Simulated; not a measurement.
The system is Al2Pt.

```
Pt Al
1.0
     0.00000    2.95500    2.95500
     2.95500    0.00000    2.95500
     2.95500    2.95500    0.00000
Pt Al
1 2
Direct
  0.00000 0.00000 0.00000
  0.75000 0.75000 0.75000
  0.25000 0.25000 0.25000
```

Base run:

| Property | Result |
| --- | --- |
| Program | unnamed code |
| Functional | r2SCAN |
| Potentials or basis | all-electron LAPW, scalar-relativistic |
| Cutoff | 236 eV |
| Density cutoff | 944 eV |
| Basis error allowed | 0.002 eV/atom |
| k mesh | 8 × 8 × 8 |
| Occupations | fermi-dirac, width 0.05 eV |
| Spin | no spin polarisation |

Its results: pressure -0.3 GPa.

Question: After a change of settings the same cell gave: pressure 2.5 GPa. Which change was it?
A. functional from r2SCAN to LDA
B. functional from r2SCAN to PBEsol
C. functional from r2SCAN to PBE

Answer: C.

Not every run made on this cell is shown here.

Cost: 5 timed runs behind this (inputs of 3 atoms) took 8.6 to 13 s of wall time each (median 11 s), on 2 threads of Arm Neoverse V1 or Arm Neoverse V2. The hosts were shared, and the program was a development build.
